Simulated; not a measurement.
# Compressing KMnF$_{3}$: a fit and a missing row

KMnF$_{3}$, Pm-3m, a = 4.181 Å. The structure is a COD entry; whether it is the stable form wasn't checked. The program: PBEsol, PAW, 420 eV, Γ-centred 6×6×6 mesh on 5 atoms, Gaussian smearing 0.02 eV; collinear spin, largest moment 4.1 μB. Symmetry fixes shape and atoms, so the cell is only scaled; pressure is positive in compression.

| V (Å³/atom) | P (GPa) |
| --- | --- |
| 12.867 | ? |
| 13.306 | 8.10 |
| 13.744 | 4.91 |
| 14.183 | 2.23 |
| 14.622 | -0.04 |
| 15.060 | -1.95 |
| 15.499 | -3.56 |
| 16.084 | -5.32 |

Q: Take V0 = 14.622 Å³/atom, count pressures from its P0 = -0.04 GPa, fit the third-order Birch–Murnaghan form to the other rows, and predict the missing pressure.

A: With the Eulerian strain f = ½[(V0/V)^(2/3) − 1] and y = (P − P0)/[3f(1 + 2f)^(5/2)], the form is the line y = B0 + 1.5 B0 (B0′ − 4) f. Rows (f, y): 0.03245, 71.5; 0.02107, 70.6; 0.01027, 70.0; -0.00974, 68.7; -0.01904, 67.9; -0.03078, 67.0. Means f = 0.0007050, y = 69.283; Σ(Δf)² = 0.003004, ΣΔfΔy = 0.2093; the slope is their ratio. y = 69.23 + 69.68 f GPa, so B0 = 69.2 GPa and B0′ = 4 + 2 × (69.68)/(3 × 69.23) = 4.67. At V = 12.867, f = 0.04449, y = 72.33 and P = 11.91 GPa. The run gave 11.89 GPa, so the fit is 0.02 GPa too high, a small miss on the scale of the series.

The cell holds one magnetic atom, so it can only be ferromagnetic; an antiferromagnetic order may lie lower.

Symmetry holds off the tilts and polar distortions that many cubic perovskites undergo.

Wall time of the runs with 5 atoms in the input, where recorded: PBEsol single point (7 runs), 5.3 to 8.1 s each on 1 to 2 threads; PBEsol cell relaxation, 14 s on 2 threads. They ran on AMD EPYC 7R32 (Zen 2) or Arm Neoverse V1. Launch command of the longest: `dft run input.yaml --threads 2 --pin off --max-ram 5120MiB --backend cpu --events-out ev --progress --plain --runs-dir out`. This isn't a like-for-like benchmark. The hosts were shared, and the program was a development build.
